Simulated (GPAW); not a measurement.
# CdS (Greenockite) (P6_3mc) in GPAW: further runs

Aim: see how the results for CdS (Greenockite) move with the level of theory and the settings. Levels: AM05, RPBE, PBE. Tasks: relaxation of cell and atoms, single point.

Program: GPAW 26.7.0. These are calculated values, not measurements. Logs are shortened: lines on timing, memory, paths and dates and some standing lists are left out, and cuts for length are marked. The log counts tension as positive stress, the text compression.

## (1) The structure

It takes space group P6_3mc (No. 186, hexagonal). The conventional cell has a = 4.150 Å, b = 4.150 Å, c = 6.737 Å, α = 90.00°, β = 90.00°, γ = 120.00°. Cd (site symmetry 3m) has 4 S at 2.53 to 2.54 Å as nearest neighbours. Around S (site symmetry 3m) lie 4 Cd at 2.53 to 2.54 Å.

## (2) Relaxation of cell and atoms, AM05

run.py reads:

```python
from ase.filters import FrechetCellFilter
from ase.io import write
from ase.optimize import FIRE
from ase.spacegroup import crystal
from gpaw import GPAW, PW, setup_paths

setup_paths.insert(0, '.')

# Cd 2b
# S 2b
atoms = crystal(['Cd', 'S'],
                basis=[[0.6666666667, 0.3333333333, 0.5],
                       [0.6666666667, 0.3333333333, 0.875]],
                spacegroup=186, setting=1,  # P6_3mc
                cellpar=[4.15, 4.15, 6.737, 90.0, 90.0, 120.0],
                primitive_cell=True)

calc = GPAW(mode=PW(600),
            xc='AM05',
            kpts={'size': (5, 5, 3), 'gamma': True},
            occupations={'name': 'fermi-dirac', 'width': 0.05},
            nbands=31,
            convergence={'density': 1e-06, 'energy': 1e-06, 'eigenstates': 1e-10},
            maxiter=150,
            txt='gpaw.txt')
atoms.calc = calc
opt = FIRE(FrechetCellFilter(atoms), trajectory='relax.traj', logfile='-')
done = opt.run(fmax=0.02, steps=100)
calc.write('gs.gpw')
write('result.traj', atoms)
print('Converged:', done)
print('Cell:', atoms.cell.cellpar().round(4))
print('Volume:', round(atoms.get_volume(), 4))
print(atoms.get_scaled_positions().round(5))
```

Potentials or basis: PAW data sets generated in the run's folder for this functional, pw.

Command:

```bash
> gpaw-setup -f AM05 Cd S
> OMP_NUM_THREADS=1 python run.py
```

gpaw.txt:

```text
__  _  _
 | _ |_)|_||  |
 |__||  | ||/\| - 26.7.0

Input parameters:
  mode=PW(ecut=600.0),
  convergence={'density': 1e-06, 'energy': 1e-06, 'eigenstates': 1e-10},
  kpts=MonkhorstPack(size=(5, 5, 3), gamma=True),
  maxiter=150,
  nbands=31,
  occupations=Occupations(name='fermi-dirac', width=0.05),
  xc=XC(name='AM05')

Diagonalizing LCAO Hamiltonian
Converting LCAO to pw mode

            S

            Cd
        S

        Cd

Atoms  # Å, Bohr magnetons
|   | symbol |         x |        y |        z |    initial magnetic moments |
|---|--------|-----------|----------|----------|-----------------------------|
| 0 |     Cd |  2.075000 | 1.198002 | 3.368500 | ( 0.0000,  0.0000,  0.0000) |
| 1 |     Cd | -0.000000 | 2.396004 | 0.000000 | ( 0.0000,  0.0000,  0.0000) |
| 2 |      S |  2.075000 | 1.198002 | 5.894875 | ( 0.0000,  0.0000,  0.0000) |
| 3 |      S | -0.000000 | 2.396004 | 2.526375 | ( 0.0000,  0.0000,  0.0000) |

Unit cell  # Å
| periodic |         x |        y |        z |  lengths |     angles |
|----------|-----------|----------|----------|----------|------------|
|      yes |  4.150000 | 0.000000 | 0.000000 | 4.150000 |  90.000000 |
|      yes | -2.075000 | 3.594005 | 0.000000 | 4.150000 |  90.000000 |
|      yes |  0.000000 | 0.000000 | 6.737000 | 6.737000 | 120.000000 |

Number of symmetries: 6
Symmetry operations  # r_c * U_cc + t_c -> r_c
|   | kind |            matrix            |
|---|------|------------------------------|
| 0 |  σ   |  1, 1, 0,  0,-1, 0,  0, 0, 1 |
| 1 |  E   |  1, 0, 0,  0, 1, 0,  0, 0, 1 |
| 2 |  C3  |  0, 1, 0, -1,-1, 0,  0, 0, 1 |
| 3 |  σ   |  0,-1, 0, -1, 0, 0,  0, 0, 1 |
| 4 |  σ   | -1, 0, 0,  1, 1, 0,  0, 0, 1 |
| 5 |  C3  | -1,-1, 0,  1, 0, 0,  0, 0, 1 |

BZ-sampling:
  Number of BZ points: 75
  Number of IBZ points: 12
[... 168 lines left out ...]
|         12 |        -0.952 |     2.000 |
|         13 |         2.658 |     2.000 |
|         14 |         2.658 |     2.000 |
|         15 |         3.387 |     2.000 |
[... 8 lines left out ...]
|         24 |        10.901 |     0.000 |
|         25 |        11.119 |     0.000 |
|        ... |               |           |
|         30 |        14.925 |     0.000 |

Gap: 1.160 eV
Transition (v -> c):
  (s=0, k=0, n=17, [0.00, 0.00, 0.00]) -> (s=0, k=0, n=18, [0.00, 0.00, 0.00])
No difference between direct/indirect transitions

Stress tensor  # eV/Ang^3
|         x |        y |         z |
|-----------|----------|-----------|
|  0.005069 | 0.000000 | -0.000000 |
| -0.000000 | 0.005069 |  0.000000 |
| -0.000000 | 0.000000 |  0.001815 |

Forces  # eV/Ang
|        x |        y |        z |
|----------|----------|----------|
| -0.00000 |  0.00000 | -0.06141 |  # Cd   0
|  0.00000 |  0.00000 | -0.06141 |  # Cd   1
|  0.00000 | -0.00000 |  0.06136 |  # S    2
|  0.00000 |  0.00000 |  0.06138 |  # S    3

Interpolating wave functions to new cell

            S

            Cd
        S

        Cd

Atoms  # Å, Bohr magnetons
|   | symbol |         x |        y |         z |    initial magnetic moments |
|---|--------|-----------|----------|-----------|-----------------------------|
| 0 |     Cd |  2.074340 | 1.197621 |  3.367502 | ( 0.0000,  0.0000,  0.0000) |
| 1 |     Cd | -0.000000 | 2.395241 | -0.000614 | ( 0.0000,  0.0000,  0.0000) |
| 2 |      S |  2.074340 | 1.197621 |  5.894817 | ( 0.0000,  0.0000,  0.0000) |
| 3 |      S | -0.000000 | 2.395241 |  2.526701 | ( 0.0000,  0.0000,  0.0000) |

Unit cell  # Å
| periodic |         x |        y |         z |  lengths |     angles |
|----------|-----------|----------|-----------|----------|------------|
|      yes |  4.148679 | 0.000000 |  0.000000 | 4.148679 |  90.000000 |
|      yes | -2.074340 | 3.592862 | -0.000000 | 4.148679 |  90.000000 |
|      yes |  0.000000 | 0.000000 |  6.736232 | 6.736232 | 120.000000 |

Number of symmetries: 6
Symmetry operations  # r_c * U_cc + t_c -> r_c
|   | kind |            matrix            |
|---|------|------------------------------|
| 0 |  σ   |  1, 1, 0,  0,-1, 0,  0, 0, 1 |
| 1 |  E   |  1, 0, 0,  0, 1, 0,  0, 0, 1 |
| 2 |  C3  |  0, 1, 0, -1,-1, 0,  0, 0, 1 |
| 3 |  σ   |  0,-1, 0, -1, 0, 0,  0, 0, 1 |
| 4 |  σ   | -1, 0, 0,  1, 1, 0,  0, 0, 1 |
| 5 |  C3  | -1,-1, 0,  1, 0, 0,  0, 0, 1 |

BZ-sampling:
  Number of BZ points: 75
  Number of IBZ points: 12
[... 166 lines left out ...]
|         12 |        -0.945 |     2.000 |
|         13 |         2.667 |     2.000 |
|         14 |         2.667 |     2.000 |
|         15 |         3.395 |     2.000 |
[... 8 lines left out ...]
|         24 |        10.908 |     0.000 |
|         25 |        11.128 |     0.000 |
|        ... |               |           |
|         30 |        14.933 |     0.000 |

Gap: 1.162 eV
Transition (v -> c):
  (s=0, k=0, n=17, [0.00, 0.00, 0.00]) -> (s=0, k=0, n=18, [0.00, 0.00, 0.00])
No difference between direct/indirect transitions

Stress tensor  # eV/Ang^3
|        x |         y |         z |
|----------|-----------|-----------|
| 0.004689 | -0.000000 |  0.000000 |
| 0.000000 |  0.004689 | -0.000000 |
| 0.000000 | -0.000000 |  0.001804 |

Forces  # eV/Ang
|        x |        y |        z |
|----------|----------|----------|
|  0.00000 |  0.00000 | -0.05430 |  # Cd   0
| -0.00000 |  0.00000 | -0.05439 |  # Cd   1
| -0.00000 |  0.00000 |  0.05424 |  # S    2
| -0.00000 | -0.00000 |  0.05436 |  # S    3

Interpolating wave functions to new cell

            S

            Cd
        S

        Cd

Atoms  # Å, Bohr magnetons
|   | symbol |         x |        y |         z |    initial magnetic moments |
|---|--------|-----------|----------|-----------|-----------------------------|
| 0 |     Cd |  2.073069 | 1.196887 |  3.365579 | ( 0.0000,  0.0000,  0.0000) |
| 1 |     Cd | -0.000000 | 2.393773 | -0.001769 | ( 0.0000,  0.0000,  0.0000) |
| 2 |      S |  2.073069 | 1.196887 |  5.894625 | ( 0.0000,  0.0000,  0.0000) |
| 3 |      S | -0.000000 | 2.393773 |  2.527279 | ( 0.0000,  0.0000,  0.0000) |

Unit cell  # Å
| periodic |         x |        y |         z |  lengths |     angles |
|----------|-----------|----------|-----------|----------|------------|
|      yes |  4.146137 | 0.000000 | -0.000000 | 4.146137 |  90.000000 |
|      yes | -2.073069 | 3.590660 |  0.000000 | 4.146137 |  90.000000 |
|      yes | -0.000000 | 0.000000 |  6.734695 | 6.734695 | 120.000000 |

Number of symmetries: 6
Symmetry operations  # r_c * U_cc + t_c -> r_c
|   | kind |            matrix            |
|---|------|------------------------------|
| 0 |  σ   |  1, 1, 0,  0,-1, 0,  0, 0, 1 |
| 1 |  E   |  1, 0, 0,  0, 1, 0,  0, 0, 1 |
| 2 |  C3  |  0, 1, 0, -1,-1, 0,  0, 0, 1 |
| 3 |  σ   |  0,-1, 0, -1, 0, 0,  0, 0, 1 |
| 4 |  σ   | -1, 0, 0,  1, 1, 0,  0, 0, 1 |
| 5 |  C3  | -1,-1, 0,  1, 0, 0,  0, 0, 1 |

BZ-sampling:
  Number of BZ points: 75
  Number of IBZ points: 12
[... 167 lines left out ...]
|         12 |        -0.934 |     2.000 |
|         13 |         2.683 |     2.000 |
|         14 |         2.683 |     2.000 |
|         15 |         3.411 |     2.000 |
[... 8 lines left out ...]
|         24 |        10.923 |     0.000 |
|         25 |        11.145 |     0.000 |
|        ... |               |           |
|         30 |        14.950 |     0.000 |

Gap: 1.165 eV
Transition (v -> c):
  (s=0, k=0, n=17, [0.00, 0.00, 0.00]) -> (s=0, k=0, n=18, [0.00, 0.00, 0.00])
No difference between direct/indirect transitions

Stress tensor  # eV/Ang^3
|        x |         y |         z |
|----------|-----------|-----------|
| 0.003953 |  0.000000 |  0.000000 |
| 0.000000 |  0.003953 | -0.000000 |
| 0.000000 | -0.000000 |  0.001766 |

Forces  # eV/Ang
|        x |        y |        z |
|----------|----------|----------|
| -0.00000 |  0.00000 | -0.04108 |  # Cd   0
|  0.00000 |  0.00000 | -0.04109 |  # Cd   1
| -0.00000 |  0.00000 |  0.04104 |  # S    2
|  0.00000 | -0.00000 |  0.04105 |  # S    3

Interpolating wave functions to new cell

            S

            Cd
        S
[... 441 lines left out ...]
|         12 |        -0.898 |     2.000 |
|         13 |         2.734 |     2.000 |
|         14 |         2.734 |     2.000 |
|         15 |         3.459 |     2.000 |
[... 8 lines left out ...]
|         24 |        10.972 |     0.000 |
|         25 |        11.201 |     0.000 |
|        ... |               |           |
|         30 |        15.005 |     0.000 |

Gap: 1.176 eV
Transition (v -> c):
  (s=0, k=0, n=17, [0.00, 0.00, 0.00]) -> (s=0, k=0, n=18, [0.00, 0.00, 0.00])
No difference between direct/indirect transitions

Stress tensor  # eV/Ang^3
|        x |         y |        z |
|----------|-----------|----------|
| 0.001629 | -0.000000 | 0.000000 |
| 0.000000 |  0.001629 | 0.000000 |
| 0.000000 | -0.000000 | 0.001468 |

Forces  # eV/Ang
|        x |        y |        z |
|----------|----------|----------|
|  0.00000 | -0.00000 | -0.00328 |  # Cd   0
|  0.00000 | -0.00000 | -0.00326 |  # Cd   1
|  0.00000 |  0.00000 |  0.00327 |  # S    2
| -0.00000 |  0.00000 |  0.00323 |  # S    3

Interpolating wave functions to new cell

            S

            Cd
        S
[... 199 lines left out ...]
|         12 |        -0.878 |     2.000 |
|         13 |         2.765 |     2.000 |
|         14 |         2.765 |     2.000 |
|         15 |         3.490 |     2.000 |
[... 8 lines left out ...]
|         24 |        11.002 |     0.000 |
|         25 |        11.237 |     0.000 |
|        ... |               |           |
|         30 |        15.040 |     0.000 |

Gap: 1.183 eV
Transition (v -> c):
  (s=0, k=0, n=17, [0.00, 0.00, 0.00]) -> (s=0, k=0, n=18, [0.00, 0.00, 0.00])
No difference between direct/indirect transitions

Stress tensor  # eV/Ang^3
|        x |         y |        z |
|----------|-----------|----------|
| 0.000224 | -0.000000 | 0.000000 |
| 0.000000 |  0.000224 | 0.000000 |
| 0.000000 | -0.000000 | 0.001091 |

Forces  # eV/Ang
|        x |       y |        z |
|----------|---------|----------|
| -0.00000 | 0.00000 |  0.01554 |  # Cd   0
| -0.00000 | 0.00000 |  0.01556 |  # Cd   1
|  0.00000 | 0.00000 | -0.01555 |  # S    2
|  0.00000 | 0.00000 | -0.01559 |  # S    3

Interpolating wave functions to new cell

            S

            Cd
        S
[... 1176 lines left out ...]
Gap: 1.189 eV
Transition (v -> c):
  (s=0, k=0, n=17, [0.00, 0.00, 0.00]) -> (s=0, k=0, n=18, [0.00, 0.00, 0.00])
No difference between direct/indirect transitions

Stress tensor  # eV/Ang^3
|         x |         y |         z |
|-----------|-----------|-----------|
| -0.000831 |  0.000000 | -0.000000 |
|  0.000000 | -0.000831 | -0.000000 |
| -0.000000 | -0.000000 |  0.000281 |

Forces  # eV/Ang
|       x |       y |        z |
|---------|---------|----------|
| 0.00000 | 0.00000 |  0.01995 |  # Cd   0
| 0.00000 | 0.00000 |  0.01999 |  # Cd   1
| 0.00000 | 0.00000 | -0.02004 |  # S    2
| 0.00000 | 0.00000 | -0.02009 |  # S    3

Interpolating wave functions to new cell

            S

            Cd
        S

        Cd

Atoms  # Å, Bohr magnetons
|   | symbol |         x |        y |         z |    initial magnetic moments |
|---|--------|-----------|----------|-----------|-----------------------------|
| 0 |     Cd |  2.065004 | 1.192230 |  3.353017 | ( 0.0000,  0.0000,  0.0000) |
| 1 |     Cd | -0.000000 | 2.384461 | -0.006764 | ( 0.0000,  0.0000,  0.0000) |
| 2 |      S |  2.065004 | 1.192230 |  5.886367 | ( 0.0000,  0.0000,  0.0000) |
| 3 |      S | -0.000000 | 2.384461 |  2.526589 | ( 0.0000,  0.0000,  0.0000) |
[... 210 lines left out ...]
Stress tensor  # eV/Ang^3
|         x |         y |         z |
|-----------|-----------|-----------|
| -0.000718 |  0.000000 | -0.000000 |
|  0.000000 | -0.000718 |  0.000000 |
|  0.000000 |  0.000000 |  0.000197 |

Forces  # eV/Ang
|        x |       y |        z |
|----------|---------|----------|
| -0.00000 | 0.00000 |  0.01648 |  # Cd   0
|  0.00000 | 0.00000 |  0.01647 |  # Cd   1
|  0.00000 | 0.00000 | -0.01657 |  # S    2
|  0.00000 | 0.00000 | -0.01654 |  # S    3

# Writing to gs.gpw (mode='')
```

It took 3 min on 1 thread of Intel Xeon Platinum 8488C (Sapphire Rapids), shared host; peak memory 0.24 GiB.

Results:

```yaml
Free_energy: -13.0812 eV
Relaxed_volume: 24.81 Å³/atom
Relaxed_cell: a = 4.130 Å, b = 4.130 Å, c = 6.720 Å, α = 90.00°, β = 90.00°, γ = 120.00°
Space_group_after_relaxing_to_0.05_Å: P6_3mc (No. 186)
Energy_gained_by_relaxing: 0.7 meV/atom
Ionic_steps: 12
Pressure_after_relaxing: 0.1 GPa
Largest_force_after_relaxing: 0.017 eV/Å
Band_gap_on_the_k_mesh: 1.19 eV, direct
```

Forces in eV/Å, atoms in the order of the input:
```
Cd   0.000  0.000  0.016
Cd   0.000  0.000  0.016
S    0.000  0.000 -0.017
S    0.000  0.000 -0.017
```

Stress tensor (GPa, compression positive):
```
 0.12  0.00  0.00
 0.00  0.12  0.00
 0.00  0.00 -0.03
```

Step by step:
| step | energy change (eV) | largest force (eV/Å) | pressure (GPa) | volume (Å³) |
| --- | --- | --- | --- | --- |
| 1 | 0.0000 | 0.0614 | -0.64 | 100.48 |
| 2 | -0.0005 | 0.0544 | -0.60 | 100.41 |
| 3 | -0.0012 | 0.0411 | -0.52 | 100.26 |
| 4 | -0.0020 | 0.0233 | -0.40 | 100.05 |
| 5 | -0.0026 | 0.0033 | -0.25 | 99.80 |
| 6 | -0.0027 | 0.0156 | -0.08 | 99.51 |
| 7 | -0.0025 | 0.0277 | 0.09 | 99.22 |
| 8 | -0.0025 | 0.0269 | 0.09 | 99.22 |
| 9 | -0.0026 | 0.0253 | 0.08 | 99.23 |
| 10 | -0.0026 | 0.0230 | 0.08 | 99.24 |
| 11 | -0.0026 | 0.0201 | 0.07 | 99.25 |
| 12 | -0.0027 | 0.0166 | 0.07 | 99.26 |

Final structure:
```cif
data_structure
_symmetry_space_group_name_H-M 'P 1'
_symmetry_Int_Tables_number 1
_cell_length_a 4.1300
_cell_length_b 4.1300
_cell_length_c 6.7196
_cell_angle_alpha 90.000
_cell_angle_beta 90.000
_cell_angle_gamma 120.000
_cell_volume 99.26
loop_
_atom_site_label
_atom_site_type_symbol
_atom_site_fract_x
_atom_site_fract_y
_atom_site_fract_z
_atom_site_occupancy
Cd1 Cd 0.66667 0.33333 0.49899 1
Cd2 Cd 0.33333 0.66667 0.99899 1
S1 S 0.66667 0.33333 0.87600 1
S2 S 0.33333 0.66667 0.37601 1
```

Levels at points of the mesh, in eV from the valence-band top:
```tsv
k point	band 16	band 17	band 18	band 19	band 20	band 21
(0.00, 0.00, 0.00)	-0.05	0.00	0.00	1.19	2.73	6.37
```

Caveat: the real-space grid changes only in steps as the cell moves.

[end of part 1 of 2]
